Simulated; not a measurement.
**Cd2B2O5: the band gap up the ladder of functionals**

The task here is to estimate one member of a computed series from the others.

The runs shown are made with an electronic-structure code. PAW datasets, plane waves. Computed at 0 K without zero-point motion; spin polarisation is off.

## The cell

The cell was relaxed beforehand with r2SCAN.

The symmetry is P-1 (No. 2, triclinic); conventional cell a = 3.450 Å, b = 6.373 Å, c = 9.966 Å, α = 105.7°, β = 90.8°, γ = 91.8°, 11.71 Å³ an atom. Near Cd stand 5 O at 2.20–2.41 Å; near Cd stand 6 O at 2.23–2.37 Å; near B stand 3 O at 1.36–1.42 Å; near B stand 3 O at 1.35–1.41 Å; near O stand 2 B at 1.41–1.42 Å.

Structure file:

```cif
data_structure
_symmetry_space_group_name_H-M 'P-1'
_symmetry_Int_Tables_number 2
_cell_length_a 3.4505
_cell_length_b 6.3726
_cell_length_c 9.9657
_cell_angle_alpha 105.727
_cell_angle_beta 90.790
_cell_angle_gamma 91.803
_cell_volume 210.76
loop_
_atom_site_label
_atom_site_type_symbol
_atom_site_symmetry_multiplicity
_atom_site_Wyckoff_symbol
_atom_site_fract_x
_atom_site_fract_y
_atom_site_fract_z
_atom_site_occupancy
Cd1 Cd 2 i 0.75068 0.22364 0.87440 1
Cd2 Cd 2 i 0.77413 0.65258 0.40760 1
B1 B 2 i 0.67710 0.12542 0.31872 1
B2 B 2 i 0.67160 0.67269 0.84407 1
O1 O 2 i 0.47645 0.15259 0.19988 1
O2 O 2 i 0.27129 0.70499 0.56450 1
O3 O 2 i 0.20101 0.08030 0.69806 1
O4 O 2 i 0.25705 0.29210 0.01762 1
O5 O 2 i 0.27345 0.52393 0.24950 1
```

The first run:

input.yaml

```yaml
crystal:
  lattice:
    - [3.4504644046, 0.0006539467, -0.0040575634]
    - [-0.2017510834, 6.3693589691, -0.0067536457]
    - [-0.1256887773, -2.696351981, 9.5931592328]
  atoms:
    - { symbol: Cd, position: [0.7506802458, 0.223638578, 0.8744010477] }
    - { symbol: Cd, position: [0.2493197542, 0.776361422, 0.1255989523] }
    - { symbol: Cd, position: [0.7741285171, 0.65257847, 0.4076027696] }
    - { symbol: Cd, position: [0.2258714829, 0.34742153, 0.5923972304] }
    - { symbol: B, position: [0.6771011581, 0.1254218424, 0.3187170139] }
    - { symbol: B, position: [0.3228988419, 0.8745781576, 0.6812829861] }
    - { symbol: B, position: [0.6716046297, 0.6726904594, 0.8440695157] }
    - { symbol: B, position: [0.3283953703, 0.3273095406, 0.1559304843] }
    - { symbol: O, position: [0.4764503863, 0.1525904174, 0.1998795126] }
    - { symbol: O, position: [0.5235496137, 0.8474095826, 0.8001204874] }
    - { symbol: O, position: [0.2712911172, 0.7049873424, 0.5644984054] }
    - { symbol: O, position: [0.7287088828, 0.2950126576, 0.4355015946] }
    - { symbol: O, position: [0.2010056257, 0.0803004205, 0.6980555493] }
    - { symbol: O, position: [0.7989943743, 0.9196995795, 0.3019444507] }
    - { symbol: O, position: [0.2570504671, 0.29209762, 0.0176245437] }
    - { symbol: O, position: [0.7429495329, 0.70790238, 0.9823754563] }
    - { symbol: O, position: [0.2734454176, 0.5239318495, 0.2494998452] }
    - { symbol: O, position: [0.7265545824, 0.4760681505, 0.7505001548] }
kpoints:
  mp_grid: { grid: [8, 4, 4] }
  band_path:
    path:
      - [[0.0, 0.0, 0.0], [-0.5, 6.003085316819e-17, -4.972073199842e-18]]
      - [[-1.726624491652e-20, 5.392757710428e-20, -0.5], [0.0, 0.0, 0.0], [-1.091296103441e-20, -0.5, -6.888742007825e-17]]
      - [[0.5, -0.5, 0.5], [0.0, 0.0, 0.0], [-1.15707468239e-20, -0.5, 0.5]]
      - [[0.5, -0.5, -3.741072453288e-17], [0.0, 0.0, 0.0], [-0.5, 6.378106133114e-17, 0.5]]
    npoints: 10
hamiltonian:
  xc: pbe
scf:
  occupations: { method: fermi_dirac, width: 0.02 }
  n_extra_bands: 8
output:
  forces: true
  stress: true
  eigenvalues: true
```

Among the steps run: Band structure with PBE; r2SCAN; HSE06 at the same geometry; PBE+SOC; PBE0 at the same geometry.

One of the session's tables, all rows but one given; the rest of the session is left out.

```
  level  gap (eV)
    PBE         ?
 r2SCAN      3.17
  HSE06      4.36
PBE+SOC      2.66
   PBE0      5.10
```

**Question.** Estimate the row for PBE.

**Answer.** gap (eV): 2.67. In the column «gap (eV)» it lies between PBE+SOC (2.66) and r2SCAN (3.17).

Meshes: PBE 8×4×4, r2SCAN 8×4×4, HSE06 4×2×2, PBE+SOC 8×4×4, PBE0 4×2×2

What this shows: The gap runs from 2.66 eV (PBE+SOC) to 5.10 eV (PBE0). Against HSE06, PBE is short by 1.69 eV, at 61 % of it, and r2SCAN 73 %. PBE0 lies 0.74 eV above HSE06, which differs from it by screening the long-range exchange.

To keep in mind: Warnings in the runs' records: stress scf threshold loose, stress exchange threshold loose.

Cost: 5 timed runs behind this (inputs of 18 atoms) took 4.9 to 87 s of wall time each (median 15 s), on one NVIDIA H100 GPU, with 4 threads of AMD EPYC 7R13 (Zen 3). Of these: PBE band structure, 4.9 s; r2SCAN single point, 6.2 s; HSE06 single point, 35 s; PBE0 single point, 87 s. The times give a sense of scale, and aren't a controlled comparison. The hosts were shared with other jobs. The program was a development build.
